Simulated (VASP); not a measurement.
The system is LiF2.

```
Li F
1.0
     0.00000    2.21901    2.21901
     2.21901    0.00000    2.21901
     2.21901    2.21901    0.00000
Li F
1 2
Direct
  0.00000 0.00000 0.00000
  0.25000 0.25000 0.25000
  0.75000 0.75000 0.75000
```

The cell isn't the ideal one: O -> F on all its sites, in the parent's cell.

* Program: VASP 6.6.1
* Task: relaxation of cell and atoms
* Functional: PBE
* Potentials or basis: VASP PAW PBE potentials, release 64 (Li_sv, F)
* Cutoff: 600 eV
* k mesh: 8 × 8 × 8
* Occupations: gaussian, width 0.1 eV
* Spin: no spin polarisation

At the start: pressure 31.7 GPa; volume 7.28 Å³/atom.

Question: Where does the relaxation end?

Answer: Over 4 steps the energy falls by 193.4 meV/atom and the volume is 9.76 Å³/atom (+33.9 %); space group Fm-3m (No. 225, to 0.05 Å).

Step by step:
| step | energy change (eV) | largest force (eV/Å) | pressure (GPa) | volume (Å³) |
| --- | --- | --- | --- | --- |
| 1 | 0.0000 | 0.0000 | 31.73 | 21.85 |
| 2 | -0.5284 | 0.0000 | 6.78 | 26.74 |
| 3 | -0.5767 | 0.0000 | 1.56 | 28.63 |
| 4 | -0.5801 | 0.0000 | 0.09 | 29.27 |

Final structure:
```cif
data_structure
_symmetry_space_group_name_H-M 'P 1'
_symmetry_Int_Tables_number 1
_cell_length_a 3.4592
_cell_length_b 3.4592
_cell_length_c 3.4592
_cell_angle_alpha 60.000
_cell_angle_beta 60.000
_cell_angle_gamma 60.000
_cell_volume 29.27
loop_
_atom_site_label
_atom_site_type_symbol
_atom_site_fract_x
_atom_site_fract_y
_atom_site_fract_z
_atom_site_occupancy
Li1 Li 0.00000 0.00000 0.00000 1
F1 F 0.25000 0.25000 0.25000 1
F2 F 0.75000 0.75000 0.75000 1
```

Caveat: the cutoff is under 1.25 times the usual one of these potentials, so pressure, stress and relaxed cells hold a basis-set (Pulay) error; the volume moved by over 15 % at a fixed basis, so the end points are rough; an odd number of electrons without spin polarisation forces a metal; a magnetic or distorted state may lie lower.

The PBE cell relaxation behind this (3 atoms in its input) took 19 s (wall time) on one MPI rank of Intel Xeon 6975P-C (Granite Rapids). Command: `mpirun -np 1 vasp_std > vasp.out`. The host was shared with other jobs.
